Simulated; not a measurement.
The system is TePd.

```
CELL_PARAMETERS angstrom
4.15210 0.00000 0.00000
-2.07605 3.59582 0.00000
0.00000 0.00000 5.67190
ATOMIC_POSITIONS crystal
Te 0.66667 0.33333 0.75000
Te 0.33333 0.66667 0.25000
Pd 0.00000 0.00000 0.50000
Pd 0.00000 0.00000 0.00000
```

Below is the output of the program for this cell. Logs are shortened: lines on timing, memory, paths and dates and some standing lists are left out, and cuts for length are marked.

```text
Warning: RAYON_NUM_THREADS=2 ignored (pool sized by the plan → 2); use --threads N
Engine: dft, aarch64-unknown-linux-gnu
Pseudopotentials: kind: paw
Pseudopotential: Te, paw, valence charge 16, recommended cutoff 420 eV (normal), Te.paw
Pseudopotential: Pd, paw, valence charge 18, recommended cutoff 420 eV (normal), Pd.paw
Functional definition: PBE
  parameter kappa = 0.804
  parameter beta = 0.06672455060314922
  exchange = pbe_x(kappa = kappa, mu = beta*pi^2/3)
  correlation = pbe_c(beta = beta)
Crystal: 4 atoms, lattice volume = 84.683 Å³
Basis set: ecut = 420 eV, 1645 PW (Γ), exchange–correlation on 60×60×80 points (8 copies of the dense FFT grid, shifted against one another)
Bands: 41, of which v1, the nominal top of the filled ones, is band 34 counted from 1 (33 counted from 0)
Symmetry: 24 space group operations
Space group: P63/mmc (ITA 194), of the structure as read, at distance tolerance 4.4e-5 Å
k-points: 24 of 245
Non-local potential: Te, projectors of the file, l = 0: 2, l = 1: 2, l = 2: 2, l = 3: 2
Non-local potential: Pd, projectors of the file, l = 0: 2, l = 1: 2, l = 2: 2, l = 3: 1
PAW form: soft (Blöchl's): semilocal exchange-correlation on the pseudo side does not see the compensation charge
PAW one-centre angular grid: Te, 590 points (default); XC on 64 Gauss nodes
PAW one-centre angular grid: Pd, 590 points (default); XC on 64 Gauss nodes
Initial density: superposition of atomic densities (neutral atoms: chi_scale 0, normalization atom), corrected by the library's trained network
Initial wavefunctions: pseudopotential atomic-orbital guess
Functional: x = pbe(κ = 0.804, μ = 0.2195149727645171), c = pbe(β = 0.06672455060314922)
SCF iter   1: F=—  HF=-27906.968855 eV  |F-HF|=—  |Δ(HF+E_count)|=         —  Δρ=2.56e-3  dr2=5.28e-3  ethr=1.77e-3  ⟨swp⟩=6.8  Hψ=4009  notcnv=0  defer=1
preconditioner: auto → LDOS  [insulator: Δε(μ)=0.161 eV  Ē_g=8.703 eV  σ=0.028 eV  W_gap=0.84  n_scr=22 (ndim 8)  ℏωp=22.8 eV  f_vac=0.021  D(μ)=3.47/eV (n_scr^D=22)  ε∞_Penn≈7.9  β→1.0]
SCF iter   2: F=—  HF=-27906.969482 eV  |F-HF|=—  |Δ(HF+E_count)|=   6.27e-4  Δρ=6.60e-4  dr2=2.68e-4  ethr=7.77e-6  ⟨swp⟩=2.0  Hψ=1700  notcnv=0  defer=49
SCF iter   3: F=—  HF=-27906.969473 eV  |F-HF|=—  |Δ(HF+E_count)|=   9.37e-6  Δρ=4.87e-4  dr2=1.91e-4  ethr=3.93e-7  ⟨swp⟩=2.0  Hψ=1748  notcnv=0  defer=26
automatic band count: iteration 3 solves 40 bands in place of 41: the levels show a gap, and the empty bands left out lie too high to hold charge; the band table lists the bands solved (type scf.n_extra_bands for more)
SCF iter   4: F=—  HF=-27906.969428 eV  |F-HF|=—  |Δ(HF+E_count)|=   4.46e-5  Δρ=7.55e-5  dr2=3.95e-6  ethr=2.80e-7  ⟨swp⟩=2.8  Hψ=1673  notcnv=0  defer=26
SCF iter   5: F=—  HF=-27906.969431 eV  |F-HF|=—  |Δ(HF+E_count)|=   2.57e-6  Δρ=1.87e-5  dr2=2.01e-7  ethr=5.81e-9  ⟨swp⟩=2.9  Hψ=1760  notcnv=0  defer=26
SCF iter   6: F=-27906.969431 eV  HF=-27906.969431 eV  |F-HF|=8.84e-10  |Δ(HF+E_count)|=   5.31e-8  Δρ=3.07e-6  dr2=7.91e-9  ethr=1.47e-10  ⟨swp⟩=7.3  Hψ=3712  notcnv=0
SCF 1 converged in 6 iterations: F = -27906.969431 eV  dr2 = 7.91e-9
  greatest PAW one-centre occupation: 0.999 electrons in one spin orbital (limit 2), on the Pd atom at site 3 (counted from 0), in its partial waves of l = 0
SCF converged after 6 iterations
Free energy (F): -27906.969431 eV
Harris-Foulkes:  -27906.969431 eV  (|F-HF|=8.84e-10)
Internal energy: -27906.968058 eV  (E = F + TS)
E sigma→0 (E₀):  -27906.968744 eV
Entropy (-TS):   -0.001372 eV (-0.343 meV/atom)
Fermi energy:    15.076539 eV
--- Per-component energies (eV) ---
  E_band       = -818.928760
  E_kinetic    = 1393.885851
  E_local      = -6527.774808  (includes V_loc(G=0)·N_el)
  E_nonlocal   = -184.668749
  E_hartree    = 3277.797157
  E_xc         = -587.792057
  E_vxc        = -634.150463  (∫ρ·V_xc dr)
  E_paw        = -16827.289312  (= ΣΔE_a)
  E_vpaw       = -1421.812899  (= ΣTr[D̂ρ^β])
  E_aug_tail   = 0.000066  (compensation charges beyond the density's cutoff)
  E_ewald      = -8451.126206
  E_smearing   = -0.001372  (= −TS)
  E_closure    = -0.000000  (closes the sum)
  Σ components = -27906.969431   (vs F -27906.969431, Δ=0.00e0)
--- Forces (eV/Å), atoms counted from 1 ---
  atom   1  Te    -0.00000000    -0.00000000     0.00000000
  atom   2  Te     0.00000000     0.00000000    -0.00000000
  atom   3  Pd     0.00000000    -0.00000000     0.00000000
  atom   4  Pd     0.00000000    -0.00000000    -0.00000000
  max |Σ_I F_I| component: 1.16e-18 eV/Å
--- Stress (GPa, compression-positive) ---
        4.765753       0.000000      -0.000000
        0.000000       4.765753      -0.000000
       -0.000000      -0.000000       4.453229
  P = ⅓ Tr σ = 4.6616 GPa (46.616 kbar)
--- Band table (eV; the first three rows and the last of 24) ---
  k-point 0: bands = ["-69.6948", "-69.6825", "-35.5126", "-35.4646", "-35.4646", "-35.4490", "-35.4490", "-35.3512", "-22.5970", "-22.5970", "-22.5951", "-22.5951", "-22.5891", "-22.5891", "-22.5784", "-22.5780", "-22.5776", "-22.5776", "1.4942", "3.8724", "8.4587", "9.5280", "9.5280", "10.4726", "11.2861", "11.2861", "11.7443", "11.7443", "12.7808", "12.7808", "13.8838", "13.8838", "14.6796", "15.4696", "16.7553", "16.7553", "17.3542", "18.3468", "20.2096", "20.2096"]
  k-point 1: bands = ["-69.6936", "-69.6837", "-35.4974", "-35.4631", "-35.4631", "-35.4505", "-35.4505", "-35.3668", "-22.5969", "-22.5969", "-22.5955", "-22.5955", "-22.5877", "-22.5877", "-22.5786", "-22.5786", "-22.5783", "-22.5780", "1.6484", "3.5019", "9.0130", "9.6674", "9.6674", "10.6382", "11.3873", "11.3873", "11.3881", "11.3881", "12.4780", "12.4780", "14.1679", "14.4739", "14.4739", "14.5825", "16.6174", "16.6174", "17.8705", "19.0840", "20.2928", "20.2928"]
  k-point 2: bands = ["-69.6906", "-69.6867", "-35.4592", "-35.4592", "-35.4572", "-35.4544", "-35.4544", "-35.4073", "-22.5967", "-22.5967", "-22.5962", "-22.5962", "-22.5847", "-22.5847", "-22.5813", "-22.5813", "-22.5782", "-22.5781", "2.0941", "2.7685", "10.0720", "10.0720", "10.1814", "10.6930", "10.6930", "10.8690", "11.6679", "11.6679", "12.0601", "12.0601", "13.3247", "13.3358", "15.4066", "15.4066", "16.1720", "16.1720", "18.9448", "19.7527", "20.6068", "20.6068"]
  k-point 23: bands = ["-69.6905", "-69.6867", "-35.4607", "-35.4603", "-35.4570", "-35.4558", "-35.4554", "-35.4072", "-22.5956", "-22.5953", "-22.5948", "-22.5941", "-22.5860", "-22.5853", "-22.5847", "-22.5816", "-22.5752", "-22.5752", "3.1706", "3.2608", "9.0373", "9.1927", "9.7285", "10.2617", "10.6260", "10.9114", "11.6689", "11.9874", "12.0477", "12.2741", "12.5008", "12.6499", "13.0168", "13.3178", "16.3446", "16.9497", "19.9250", "20.0434", "20.8620", "21.2073"]
```

Question: What input gives this log?

Answer: Single point with PBE, no spin polarisation. The files as run (others can give the same):

input.yaml
```yaml
crystal:
  lattice:
    - [4.1521, 0.0, 0.0]
    - [-2.07605, 3.5958240791, 0.0]
    - [0.0, 0.0, 5.6719]
  atoms:
    - { symbol: Te, position: [0.6666666667, 0.3333333333, 0.75] }
    - { symbol: Te, position: [0.3333333333, 0.6666666667, 0.25] }
    - { symbol: Pd, position: [0.0, 0.0, 0.5] }
    - { symbol: Pd, position: [0.0, 0.0, 0.0] }
hamiltonian:
  xc: pbe
  pseudopotentials: { kind: paw }
kpoints:
  mp_grid: { grid: [7, 7, 5] }
scf:
  occupations: { method: gaussian, width: 0.028 }
output:
  forces: true
  stress: true
  eigenvalues: true
```

Potentials or basis: built-in PAW.
Command:
```console
$ dft run input.yaml --threads 2 --pin off --max-ram 5632MiB --backend cpu --events-out ev --progress --plain --runs-dir out
```

Time and hardware: a run of the PBE single point behind this (4 atoms in its input) needed 1.8 s of wall time on 2 threads of Arm Neoverse V2, with a peak memory of 0.38 GiB. The host was shared with other jobs. The program was a development build.
